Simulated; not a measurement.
The system is CrSBr.

```
Br Cr S
1.0
     3.54046    0.00000    0.00000
     0.00000    4.75547    0.00000
     0.00000    0.00000    8.39404
Br Cr S
2 2 2
Direct
  0.50000 0.50000 0.33404
  0.00000 0.00000 0.66596
  0.00000 0.50000 0.12126
  0.50000 0.00000 0.87874
  0.00000 0.00000 0.07050
  0.50000 0.50000 0.92950
```

The cell is a database's computed one.

Base run:

```yaml
Program: an electronic-structure code
Functional: PBEsol
Potentials_or_basis: built-in PAW
Cutoff: "420 eV (not typed: the program's choice for these potentials)"
k_mesh: 8 × 6 × 3
Occupations: fermi-dirac, width 0.05 eV
Spin: collinear spin, ferromagnetic start
Starting_moments: "[0.0, 0.0, 3.0, 3.0, 0.0, 0.0] μB"
Hubbard_terms: Cr d U = 2 eV
```

Its results: band gap on the k mesh 0.58 eV, direct; pressure -1.4 GPa; net moment 6.00 μB per cell; site moments Br -0.04; Cr +2.84; S -0.17 μB; largest force 0.163 eV/Å.

Problem. The run is repeated on the same cell with these changes: hubbard terms from Cr d U = 2 eV to Cr d U = 6 eV. What comes out?

Solution. Band gap on the k mesh 0.22 eV, indirect (least direct gap 0.35 eV); pressure 2.2 GPa; net moment 6.00 μB per cell; site moments Br -0.13; Cr +3.15; S -0.34 μB; largest force 0.264 eV/Å.

Caveats: the magnetic or orbital state may not be the lowest; odd divisions of the mesh miss points on the zone boundary, where band edges often lie, so the gap on the mesh can be too wide; only a ferromagnetic start was run, and an antiferromagnetic order may lie lower in energy; the PAW data sets come from PBE, with cores solved anew for the run's functional, which leaves a small shift of forces and pressure; the density of states is complete only up to the lowest level of the last band computed.

A k mesh can miss the band edges.

Run times: of two timed runs behind this (inputs of 6 atoms), the shorter took 53 s of wall time and the longer 54 s, on 2 threads of Arm Neoverse V2. Launch command: `dft run input.yaml --threads 2 --pin off --max-ram 5632MiB --backend cpu --events-out ev --progress --plain --runs-dir out`. The hosts were shared with other jobs. The program was a development build.
